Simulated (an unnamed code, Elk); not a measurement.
Deep levels in BaTiO3

```
CELL_PARAMETERS angstrom
3.99980 0.00000 0.00000
0.00000 3.99980 0.00000
0.00000 0.00000 4.01800
ATOMIC_POSITIONS crystal
Ba 0.00000 0.00000 0.00000
Ti 0.50000 0.50000 0.50000
O 0.50000 0.50000 0.00000
O 0.50000 0.00000 0.50000
O 0.00000 0.50000 0.50000
```

Atoms are numbered in the order listed.

The cell is COD entry 2100860, as deposited and not checked against the literature; nothing was relaxed.

Theory: Elk 11.2.3 with local patches, DFT, PBE, all-electron APW+lo, Dirac cores, scalar-relativistic bands.

The runs use a Γ-centred 7×7×7 k mesh, Fermi–Dirac smearing of 0.0544 eV, R·Kmax = 8 on the mean sphere radius, lmax = 10, no spin polarisation; local orbitals for empty d or f shells were added to the species files; the unnamed code's LAPW agrees with Elk's plain run of this crystal within 0.15 eV in the gap (where the two part, Elk's levels and gaps are left out).

Levels are Kohn–Sham eigenvalues in eV below the valence-band top. Cores are solved by the Dirac equation on point nuclei, without Breit or QED terms; the bands are scalar-relativistic. These are initial-state values: measured binding energies are usually larger (except deep s levels of the heaviest atoms), while splittings and shifts carry over better.

Ba1 (sphere radius 2.30 bohr, 52.50 e inside): 1s 37221.0, 2s 5873.1, 2p1/2 5531.5, 2p3/2 5149.8, 3s 1232.33, 3p1/2 1089.04, 3p3/2 1015.24, 3d3/2 763.97, 3d5/2 748.24, 4s 234.18, 4p1/2 182.10, 4p3/2 166.72
Ti2 (sphere radius 1.97 bohr, 19.30 e inside): 1s 4862.0, 2s 531.41, 2p1/2 442.53, 2p3/2 436.76
O4 (sphere radius 1.48 bohr, 6.78 e inside): 1s 503.96

Task: List the core levels of O3.

Result: 1s 503.94.

Shifts from these values (positive: deeper below the valence-band top) under changes of the run:

```tsv
change	Ba1 1s (eV)	Ba1 4p3/2 (eV)	Ti2 1s (eV)	Ti2 2p3/2 (eV)	O3 1s (eV)
volume scaled by 0.94	-0.34	-0.31	?	-0.41	-0.11
volume scaled by 0.98	-0.11	-0.10	-0.14	-0.13	-0.03
volume scaled by 1.01	+0.05	+0.05	+0.07	+0.06	+0.01
volume scaled by 1.04	+0.20	+0.19	+0.26	+0.23	+0.06
volume scaled by 0.96	-0.22	-0.21	-0.29	-0.26	-0.07
volume scaled by 0.99	-0.05	-0.05	-0.07	-0.06	-0.02
volume scaled by 1.02	+0.10	+0.10	+0.13	+0.12	+0.03
volume scaled by 1.06	+0.31	+0.29	?	+0.34	+0.09
```

Task: Fill in "Ti2 1s (eV)" for the row "volume scaled by 1.06".

Result: +0.38.

Task: What belongs in the row "volume scaled by 0.94", column "Ti2 1s (eV)"?

Result: -0.45.

Wall times with 5 atoms in the input: unnamed code, 29 s. They ran on 2 threads of various Arm Neoverse and Intel Xeon processors. The times give a sense of scale. The hosts were shared with other jobs. The unnamed code was a development build.
